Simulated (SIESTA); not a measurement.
# Bi2Te2S (Tetradymite) under changes of volume

One of the cells (32.482 Å³/atom); the others are scaled copies at fixed shape and fractional positions:

```
Bi Te S
1.0
     2.16272    1.24864   10.02359
    -2.16272    1.24864   10.02359
     0.00000   -2.49729   10.02359
Bi Te S
2 2 1
Cartesian
  0.0000 0.0000 11.7877
  0.0000 0.0000 18.2830
  0.0000 0.0000 23.6958
  0.0000 0.0000 6.3750
  0.0000 0.0000 0.0000
```

| Property | Result |
| --- | --- |
| Program | SIESTA 5.4.2 |
| Functional | LDA |
| Potentials or basis | PseudoDojo 0.4 standard (LDA files) |
| Basis | DZP (energy shift 0.003 Ry; two zetas on semicore shells) |
| Grid cutoff | 500 Ry |
| Energy shift | 0.003 Ry |
| k mesh | 5 × 5 × 5 |
| Occupations | fermi-dirac, width 0.05 eV |
| Spin | no spin polarisation |

```csv
volume (Å³/atom),energy over the lowest point (meV/atom),pressure (GPa),gap on the mesh (eV),largest force (eV/Å)
30.533,0.00,-1.2,0.09,0.273
31.183,?,?,?,?
31.832,19.02,-3.4,0.14,0.517
32.482,34.63,-4.3,0.16,0.626
33.132,53.72,-5.1,0.18,0.727
33.781,75.90,-5.8,0.20,0.821
34.431,100.81,-6.4,0.22,0.907
```

**Question.** What does the run at 31.183 Å³/atom give?

**Answer.** Energy over the lowest point 7.31 meV/atom; pressure -2.4 GPa; gap on the mesh 0.11 eV; largest force 0.400 eV/Å.

Worked out: A Birch-Murnaghan fit of order 3 (a polynomial in V^(-2/3)) to the other rows has its minimum at 29.92 Å³/atom, just outside them, with B0 = V·E''(V) = 63 GPa and B' = 4.4 at fixed shape and positions, which overstates the stiffness. It gives 7.32 meV/atom at 31.183 Å³/atom, against the run's 7.31, and -dE/dV = -2.4 GPa, against -2.4.

Energies are extrapolated to zero smearing.

Caveats: spin-orbit coupling is left out, which as a rule narrows the gap of such compounds by several tenths of an eV; an odd mesh through Γ misses points on the zone boundary, where band edges often lie; the basis of atomic orbitals isn't converged, which shifts pressures, moduli and gaps.

Timing: 7 timed runs behind this (LDA single point; inputs of 5 atoms) took 4.4 to 5.2 min of wall time each (median 4.8 min), on one thread of Arm Neoverse V2. Launch command of the longest: `siesta < Bi2Te2S.fdf > Bi2Te2S.out 2>&1`. The hosts were shared with other jobs, which can slow a run.
